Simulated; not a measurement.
## MoS2: equation of state with r2SCAN

Slab: MoS2, a slab with vacuum.

```xyz
3
Lattice="3.1841 0.0000 0.0000 -1.5921 2.7575 0.0000 0.0000 0.0000 17.3346" Properties=species:S:1:pos:R:3 pbc="T T T"
Mo    0.0000    0.0000    0.0000
S     0.0000    1.8384   15.7833
S     0.0000    1.8384    1.5513
```

```
Program             : unnamed code
Task                : equation of state
Functional          : r2SCAN
Potentials or basis : all-electron LAPW, scalar-relativistic
Basis error allowed : 0.002 eV/atom
k mesh              : 10 × 10 × 2
Occupations         : fermi-dirac, width 0.05 eV
Spin                : no spin polarisation
```

The equilibrium volume is 50.76 Å³/atom. The bulk modulus at fixed shape and positions is 53 GPa and the pressure derivative of the bulk modulus is 4.4.

Energy against volume, from the lowest point:
| volume (Å³/atom) | energy (meV/atom) |
| --- | --- |
| 47.690 | 34.31 |
| 48.705 | 14.79 |
| 49.720 | 3.63 |
| 50.735 | 0.00 |
| 51.749 | 3.12 |
| 52.764 | 12.30 |
| 53.779 | 26.93 |

All runs of the series together: 3.7 min on 2 threads of Arm Neoverse V2, on a shared host.

Caveat: the cell was scaled at fixed shape and fractional positions, which overstates the stiffness of a crystal with free parameters, most of all of layers and chains.
